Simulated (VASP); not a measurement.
# Optical spectrum of independent particles: fluorides

PBE, independent-particle dielectric function, VASP 6.6.1. Cutoff, mesh and other numerical settings are chosen for each system.

| System | Space group |
|---|---|
| KMgF₃ | Pm-3m |
| CaF₂ | Fm-3m |
| KZnF₃ | Pm-3m |
| CdF₂ | Fm-3m |
| PbF₂ | Fm-3m |

Order these by ε at zero frequency, electronic, the largest first.

## Answer

| System | Space group | ε at zero frequency, electronic | Refractive index at 633 nm | Refractive index at 1064 nm | Direct gap on the mesh (eV) |
|---|---|---|---|---|---|
| PbF₂ | Fm-3m | 3.54 | 1.93 | 1.90 | 4.57 |
| CdF₂ | Fm-3m | 2.73 | 1.68 | 1.66 | 3.57 |
| KZnF₃ | Pm-3m | 2.43 | 1.57 | 1.56 | 5.65 |
| CaF₂ | Fm-3m | 2.28 | 1.52 | 1.51 | 7.54 |
| KMgF₃ | Pm-3m | 2.07 | 1.45 | 1.44 | 7.63 |

Limits: The pull between electron and hole is left out; the onset follows the functional's gap, which semilocal functionals make too small; spin-orbit coupling is left out, which matters most with heavy elements; the meshes are coarse for spectra: peaks stand apart that denser ones merge, and ε at zero frequency can come out too high, most of all with small gaps.

## Input for PbF₂ (Fm-3m)

INCAR:
```
PREC = Accurate
ENCUT = 460
ISMEAR = 0
SIGMA = 0.02
EDIFF = 1E-7
LASPH = T
KPAR = 4
LWAVE = T
LCHARG = F
LOPTICS = T
ALGO = Normal
NBANDS = 34
NEDOS = 2000
CSHIFT = 0.1
GGA = PE
```

KPOINTS:
```
k-points
0
Gamma
  10 10 10
```

POSCAR:
```
PbF2
1.0
    0.0000000000      2.9636600000      2.9636600000
    2.9636600000      0.0000000000      2.9636600000
    2.9636600000      2.9636600000      0.0000000000
Pb F
1 2
Direct
    0.0000000000      0.0000000000      0.0000000000
    0.7500000000      0.7500000000      0.7500000000
    0.2500000000      0.2500000000      0.2500000000
```

Commands:
```
cat potpaw_PBE.64/Pb_d/POTCAR potpaw_PBE.64/F/POTCAR > POTCAR
mpirun -np 4 vasp_std > vasp.out
```

Timing: 5 timed runs behind this (inputs of 3 to 5 atoms) took 6.2 s to 1.7 min of wall time each (median 13 s), on 4 MPI ranks of various AMD EPYC and Intel Xeon processors. The hosts were shared with other jobs.
